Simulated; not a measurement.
What does the program print for the nuclei with this input?

The cell is a Materials Project structure (computed, not necessarily an observed phase).

```yaml
crystal:
  lattice:
    - [6.515581, 0.0, 0.0]
    - [0.0, 11.139016, 0.0]
    - [0.0, 0.0, 6.479805]
  atoms:
    - { symbol: K, position: [0.772203, 0.886903, 0.25] }
    - { symbol: K, position: [0.227797, 0.386903, 0.25] }
    - { symbol: K, position: [0.772203, 0.613097, 0.75] }
    - { symbol: K, position: [0.227797, 0.113097, 0.75] }
    - { symbol: C, position: [0.251557, 0.985355, 0.25] }
    - { symbol: C, position: [0.748443, 0.485355, 0.25] }
    - { symbol: C, position: [0.251557, 0.514645, 0.75] }
    - { symbol: C, position: [0.748443, 0.014645, 0.75] }
    - { symbol: S, position: [0.900461, 0.604132, 0.25] }
    - { symbol: S, position: [0.099539, 0.104132, 0.25] }
    - { symbol: S, position: [0.900461, 0.895868, 0.75] }
    - { symbol: S, position: [0.099539, 0.395868, 0.75] }
    - { symbol: "N", position: [0.354385, 0.897326, 0.25] }
    - { symbol: "N", position: [0.645615, 0.397326, 0.25] }
    - { symbol: "N", position: [0.354385, 0.602674, 0.75] }
    - { symbol: "N", position: [0.645615, 0.102674, 0.75] }
kpoints:
  mp_grid: { grid: [5, 3, 5] }
scf:
  occupations: { method: fermi_dirac, width: 0.02 }
hamiltonian:
  xc: pbe
  pseudopotentials: { kind: paw }
output:
  forces: true
  stress: true
  populations: true
  efg:
    quadrupole_moments_barn: { K: 0.0603, S: -0.0694, "N": 0.02044 }
    contact_densities: true
  write_density: true
  write_potential: true
  elf: true
  volumetric_format: npy
```

```sh
dft run input.yaml --threads 1 --pin off --max-ram 2560MiB --backend cpu --events-out ev --progress --plain --runs-dir out
```

Of the output, the block on the nuclei alone is shown; the set-up, the SCF iterations, energies, forces and stress are cut. One atom of each set with nearly equal values is shown.

```
--- PAW observables at the nuclei: V_zz in 10²¹ V/m², potentials from the cell's mean, atoms counted from 1 ---
  atom   1  K  V_zz =    -1.526315   η = 0.1679   by run symmetry: allowed   C_q = -2.2254 MHz
            electrostatic potential = -2059.926575 V   contact ρ = 34766.824925 e/Å³
  atom   5  C  V_zz =    -2.666008   η = 0.0754   by run symmetry: allowed
            electrostatic potential = -407.166398 V   contact ρ = 869.363789 e/Å³
  atom   9  S  V_zz =   +22.577069   η = 0.0093   by run symmetry: allowed   C_q = -37.8862 MHz
            electrostatic potential = -1626.473487 V   contact ρ = 19766.925298 e/Å³
  atom  13  N  V_zz =    -5.197360   η = 0.0079   by run symmetry: allowed   C_q = -2.5687 MHz
            electrostatic potential = -507.681845 V   contact ρ = 1417.895166 e/Å³
```

Hardware: 1 thread of Arm Neoverse V1 (aarch64; 8 cores open to the job, memory cap 2.5 GiB, no GPU), a shared host with a load of 0.5 a core. Wall time 64 s, CPU time 64 s, peak memory 0.83 GiB.

The largest force is 0.6 eV/Å, so the atoms aren't at the calculated equilibrium and relaxing them would move these values.
